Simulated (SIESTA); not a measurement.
Crystal: SnS.

```
Sn S
1.0
    11.20000    0.00000    0.00000
     0.00000    3.98700    0.00000
     0.00000    0.00000    4.33400
Sn S
4 4
Direct
  0.88060 0.75000 0.88020
  0.61940 0.25000 0.38020
  0.38060 0.75000 0.61980
  0.11940 0.25000 0.11980
  0.14920 0.75000 0.52070
  0.35080 0.25000 0.02070
  0.64920 0.75000 0.97930
  0.85080 0.25000 0.47930
```

Base run:

| Item | Value |
| --- | --- |
| Program | SIESTA 5.4.2 |
| Functional | RPBE |
| Potentials or basis | PseudoDojo 0.4 standard (PBE files) |
| Basis | DZP (energy shift 0.002 Ry) |
| Grid cutoff | 500 Ry |
| Energy shift | 0.002 Ry |
| k mesh | 3 × 7 × 6 |
| Occupations | fermi-dirac, width 0.05 eV |
| Spin | no spin polarisation |

Its results: band gap on the k mesh 0.98 eV, indirect (least direct gap 1.02 eV); pressure 5.5 GPa; largest force 0.485 eV/Å.

After a change of settings the same cell gave: band gap on the k mesh 0.96 eV, indirect (least direct gap 1.01 eV); pressure 2.0 GPa; largest force 0.464 eV/Å. Which change was it?
A. functional from RPBE to SOGGA; potentials or basis from PseudoDojo 0.4 standard (PBE files) to PseudoDojo 0.4 standard (PBEsol files)
B. functional from RPBE to vdW-DF-cx
C. functional from RPBE to VV10
D. functional from RPBE to PW86PBE

B.

Caveats: semicore shells carry a single zeta, which can move pressures by several GPa and volumes by a few percent; the potentials were made for another functional, which shifts forces and pressure; spin-orbit coupling is left out, which moves the levels of the heavy elements; the mesh misses the band edges, which the band path finds closer together; the basis of atomic orbitals isn't converged, which shifts pressures, moduli and gaps.

Runs at the PBE level aren't shown here.

Wall times with 8 atoms in the input: PW86PBE band structure, 2.3 min; SOGGA band structure, 2.3 min; RPBE band structure, 2.4 min; VV10 band structure, 2.8 min; vdW-DF-cx band structure, 3.3 min. They ran on one thread of Arm Neoverse V1 or Intel Xeon Platinum 8488C (Sapphire Rapids). Launch command of the longest: `siesta SnS.fdf > SnS.out 2>&1`. Each time covers all that its run computed. The hosts were shared with other jobs, which can slow a run.
